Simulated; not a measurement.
**InPH₄O₆: do the settings matter for the field gradients?**

Cell: a refined structure from the COD, ions relaxed with PBE at fixed cell.

Space group P2_1/c (No. 14); a = 5.4508, b = 10.2229, c = 10.2997 Å, β = 120.44°.

```
site  Wyckoff  site symmetry       x       y       z
  In       4e              1  0.8843  0.6734  0.2936
  H5       4e              1  0.0953  0.4612  0.2522
  H9       4e              1  0.3753  0.5479  0.3019
 H13       4e              1  0.6283  0.6553  0.9770
 H17       4e              1  0.4055  0.6820  0.0307
   P       4e              1  0.2701  0.8563  0.1761
 O25       4e              1  0.0599  0.8371  0.2345
 O29       4e              1  0.1665  0.7820  0.0251
 O33       4e              1  0.5663  0.8009  0.2945
 O37       4e              1  0.2929  0.0054  0.1531
 O41       4e              1  0.1637  0.5524  0.2518
 O45       4e              1  0.5853  0.6341  0.0574
```

One atom of each set is listed.

Reference run. The numbers come from a DFT calculation (PBE, plane waves and PAW, scalar-relativistic, 420 eV cutoff, Γ-centred 5×3×3 k-points, Fermi–Dirac smearing 0.02 eV).

Task: The input is changed as follows: `hamiltonian.xc`: pbe → revpbe. What happens to V_zz (10²¹ V/m²) and η?

Result: 

```
site  V_zz reference  η reference  V_zz changed  η changed
  In           -2.70         0.53         -2.69       0.53
  H5            2.67         0.18          2.65       0.18
  H9            2.96         0.13          2.95       0.14
 H13            3.20         0.11          3.19       0.11
 H17            2.81         0.17          2.79       0.17
   P           -0.24         0.12         -0.25       0.12
 O25           10.39         0.43         10.46       0.43
 O29           10.25         0.46         10.31       0.46
 O33           10.27         0.43         10.34       0.44
 O37           10.04         0.54         10.10       0.54
 O41          -12.16         0.61        -12.39       0.62
 O45          -12.74         0.62        -12.98       0.63
```

The largest change of V_zz is on O45, from -12.74 to -12.98. In per cent, |V_zz| changes by -1 on In, -1 to 0 on H, +1 to +2 on O (all sites that start above 0.5).

On the reference run: Without spin–orbit coupling (the program notes it for In) the gradients can shift by some per cent, and by up to a factor of two, as the program warns. The lattice is static: at room temperature water may turn and average the couplings of its hydrogen. The database positions were far from equilibrium, so the relaxed structure may not be the compound's real one.

Cost: of two timed runs behind this (inputs of 48 atoms), the shorter needed 22 s of wall time and the longer 2.3 min, on 4 threads of Intel Xeon 6975P-C (Granite Rapids). Launch command: `dft run input.yaml --threads 4 --pin off --max-ram 8192MiB --backend cpu --events-out ev --progress --plain --runs-dir out`. The hosts were shared with other jobs. The program was a development build.
